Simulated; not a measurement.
## RbAu: the gap against volume

RbAu, Pm-3m, a = 4.195 Å. The structure is a COD entry; whether it is the stable form wasn't checked. The program: PBE, PAW, 420 eV, Γ-centred 10×10×10 mesh on 2 atoms, Gaussian smearing 0.01 eV; no spin polarisation. Symmetry fixes shape and atoms, so the cell is only scaled; x = ln(V/V0) with V0 = 36.918 Å³/atom. The gap is read at the mesh points alone.

| x | gap y (eV) |
| --- | --- |
| -0.1278 | 0.070 |
| -0.0943 | 0.163 |
| -0.0619 | 0.249 |
| -0.0305 | ? |
| 0.0000 | 0.406 |
| 0.0296 | 0.477 |
| 0.0583 | 0.543 |
| 0.0953 | 0.625 |

**Question.** Fit a straight line to the other rows, give the volume deformation potential of the gap and its pressure coefficient, and predict the missing gap. B0 = 12.1 GPa.

**Answer.** Means x = -0.01440, y = 0.36186; Σ(Δx)² = 0.04096, ΣΔxΔy = 0.1021; the slope is their ratio. y = 0.3977 + 2.492 x. The slope is the deformation potential a = dE_g/d ln V = 2.49 eV, and dE_g/dP = −a/B0 = -206 meV/GPa. At x = -0.0305 the fit asked for gives 0.322 eV. The run gave 0.330 eV, so the fit is 0.008 eV too low, within twice the rms miss on the fitted rows (0.007 eV).

Spin-orbit coupling is left out, which matters for the bands of heavy elements. Semilocal functionals give gaps under the measured ones; changes of the gap mostly carry over better.

Wall-clock times with 2 atoms in the input, where recorded: PBE single point (7 runs), 3.8 to 5.5 s each on one thread (processor not recorded); PBE cell relaxation, 6.2 s on 4 threads of Arm Neoverse V1. The times give a sense of scale, and aren't a controlled comparison. Some hosts were shared, so the times are rough. The program was a development build.
